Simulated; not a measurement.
The calculation used an electronic-structure code, DFT PBE, scalar-relativistic, plane waves, PAW. All cells share a 420 eV cutoff and Γ-centred k meshes spaced at most about 0.3 Å⁻¹ (about 0.25 or finer for metals, 2π included). Spin is collinear.

Each guess is relaxed in cell and atoms at zero pressure, on a coarse mesh first where it starts far from rest and then on a converged one. The steps can't lower the symmetry of the start, but it can rise. Energies are static (0 K, no zero-point motion).

Two unrelaxed guesses for ScCo2:

A. (collinear spin from parallel moments)

```yaml
crystal:
  lattice:
    - [3.31720, 0.00000, 0.00000]
    - [0.00000, 3.31720, 0.00000]
    - [0.00000, 0.00000, 7.97895]
  atoms:
    - { symbol: Sc, position: [0.00000, 0.00000, 0.21487] }
    - { symbol: Sc, position: [0.50000, 0.50000, 0.73620] }
    - { symbol: Co, position: [0.00000, 0.50000, 0.99451] }
    - { symbol: Co, position: [0.50000, 0.00000, 0.99451] }
    - { symbol: Co, position: [0.00000, 0.00000, 0.74558] }
    - { symbol: Co, position: [0.00000, 0.00000, 0.47365] }
```

B. (collinear spin from parallel moments)

```yaml
crystal:
  lattice:
    - [3.18629, 0.00000, 0.00000]
    - [0.00000, 3.18629, 0.00000]
    - [0.00000, 0.00000, 4.76787]
  atoms:
    - { symbol: Sc, position: [0.00000, 0.00000, 0.00000] }
    - { symbol: Co, position: [0.50000, 0.50000, 0.50000] }
    - { symbol: Co, position: [0.50000, 0.50000, 0.00000] }
```

Question: Which guess leads to the lower structure, and by how much?

Answer: A ends lower, by 0.36 eV/atom. A: P4mm at 14.6 Å³/atom → P4mm at 16.6 Å³/atom; B: P4/mmm at 16.1 Å³/atom → P4/mmm at 17.9 Å³/atom. Counting all near atoms (those within 1.25 times the shortest distance at each site; a plus sign parts nearer from farther groups; a slash parts the counts of unlike sites), the end of A has Sc 5/8+4, Co 6/8/5+4 and the end of B has Sc 4, Co 2/2+4. End of A. Conventional cell: a = 3.494 Å, c = 8.168 Å. Around Sc on its first site lie 1 Co at 2.47 Å, 4 Co at 2.64 Å, 1 Co at 3.45 Å and 4 Sc at 3.49 Å; around Sc on its second site lie 8 Co at 2.69–2.74 Å, 4 Co at 3.19 Å and 4 Sc at 3.49 Å; Co on a site of symmetry 2mm is surrounded by 2 Co at 2.29 Å, 4 Co at 2.47 Å, 2 Sc at 2.64 Å and 2 Sc at 3.19 Å; 2 more sites not described. End of B. Conventional cell: a = 3.504 Å, c = 4.378 Å. Sc is surrounded by 4 Co at 2.48 Å, 8 Co at 3.31 Å and 4 Sc at 3.50 Å; around Co on its first site lie 2 Co at 2.19 Å; Co on its second site has 2 Co at 2.19 Å and 4 Sc at 2.48 Å.

Ends held by symmetry can be saddle points. Neither end is the lowest form computed: that has the cubic Laves (C15) type, space group Fd-3m (No. 227), is reached from a cell as deposited in COD and lies 0.54 eV/atom below the better end. Even the lowest of the cells shown lies +0.18 eV/atom against the elements. Another magnetic order may lie lower. Some structure types and database cells were kept out of the candidates from the start, so a known form may be missing.
